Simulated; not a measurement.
## ZrO2: do the settings matter for the field gradients?

Cell: an entry of the Crystallography Open Database (COD; perhaps a calculated or model structure).

Space group P2_1/c (No. 14); a = 5.1487, b = 5.2023, c = 5.3231 Å, β = 99.16°.

```
site  Wyckoff  site symmetry       x       y       z
  Zr       4e              1  0.2762  0.0397  0.2090
  O5       4e              1  0.4490  0.7559  0.4792
  O9       4e              1  0.0694  0.3315  0.3463
```

One atom of each set is listed.

Reference run. All values are calculated (DFT, PBE, plane waves and PAW (field gradients read without the response of the frozen cores, which leaves them typically 4 to 6 % off), scalar-relativistic, 420 eV cutoff, Γ-centred 5×5×5 k-points, Fermi–Dirac smearing 0.02 eV), not measured.

Problem. The input is changed as follows: `scf.convergence.dr2_threshold`: not typed → 1e-08. What happens to V_zz (10²¹ V/m²) and η?

Solution. 

```tsv
site	V_zz reference	η reference	V_zz changed	η changed
Zr	5.09	0.21	5.09	0.21
O5	1.07	0.59	1.07	0.59
O9	1.10	0.57	1.10	0.57
```

All printed values agree. SCF iterations: 7 and 8. New warnings: stress scf threshold loose.

On the reference run: At this cell the principal stresses reach 5 GPa in size with PBE, which can matter for small gradients. Without spin–orbit coupling (the program notes it for Zr) the gradients can shift by some per cent, and by up to a factor of two, as the program warns.

Two timed runs behind this (inputs of 12 atoms) needed 24 s of wall time each, on one thread of Intel Xeon Platinum 8259CL (Skylake/Cascade Lake). Launch command: `dft run input.yaml --threads 1 --pin off --max-ram 3072MiB --backend cpu --events-out ev --progress --plain --runs-dir out`. The hosts were shared, and the program was a development build.
